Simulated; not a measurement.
CsAuC$_{2}$: what symmetry allows forces and stress to be

```
CELL_PARAMETERS angstrom
4.91853 0.05364 0.00000
0.05364 4.90792 0.00000
0.00000 0.00000 5.42669
ATOMIC_POSITIONS crystal
Cs 0.51480 0.48471 0.50000
C 0.01517 0.01586 0.62307
C 0.01517 0.01586 0.37693
Au 0.95485 0.98358 0.00000
```

Method: DFT PBEsol, scalar-relativistic, plane waves, PAW.

Settings: cutoff 420 eV, Γ-centred mesh 6×6×6 on the computed 4-atom cell, Gaussian smearing of 0.02 eV; no spin polarisation.

This distorted cell has space group Pm, with 2 operations.

Problem. Without a calculation: in which directions can each atom feel a force?

Solution. A force must be left unchanged by every operation that keeps its atom in place, so it lies in the space that those operations leave fixed. Atoms that the group maps onto each other feel forces of one size.
```
atom site symmetry operations at the site equivalent to atom allowed force (Cartesian)
 Cs1              m                       2                   1  in the plane normal to (0.00, 0.00, 1.00)
  C2              1                       1                   2                              any direction
  C3              1                       1                   2                              any direction
 Au4              m                       2                   4  in the plane normal to (0.00, 0.00, 1.00)
```

That leaves 7 independent force components of 12, tied by 2 conditions that the forces sum to zero, so 5 remain. A relaxation in this cell that keeps the symmetry moves the atoms in these directions alone.

Problem. And the stress tensor?

Solution. It must be invariant under the point group, which leaves 4 independent components: yz, xz vanish.

Problem. Do the computed values obey this?

Solution. Yes. Forces (eV/Å):
```
Cs1 -0.004  0.128  0.000
C2  -0.905 -0.560 -4.250
C3  -0.905 -0.560  4.250
Au4  1.813  0.991  0.000
```

Stress (GPa, compression positive, xx yy zz yz xz xy): -1.47 -1.02 -16.74 0.00 0.00 -0.47. The program imposes the same operations on density, forces and stress, so this confirms the analysis and is no independent test of the calculation.

Spin–orbit coupling is left out, which can shift energies with elements as heavy as these.

Cost: the PBEsol single point behind this (4 atoms in its input) took 35 s of wall time on one thread (processor not recorded). Command: `dft run input.yaml --threads 1 --pin off --max-ram 1331MiB --backend cpu --events-out ev --progress --plain --runs-dir out`. The program was a development build.
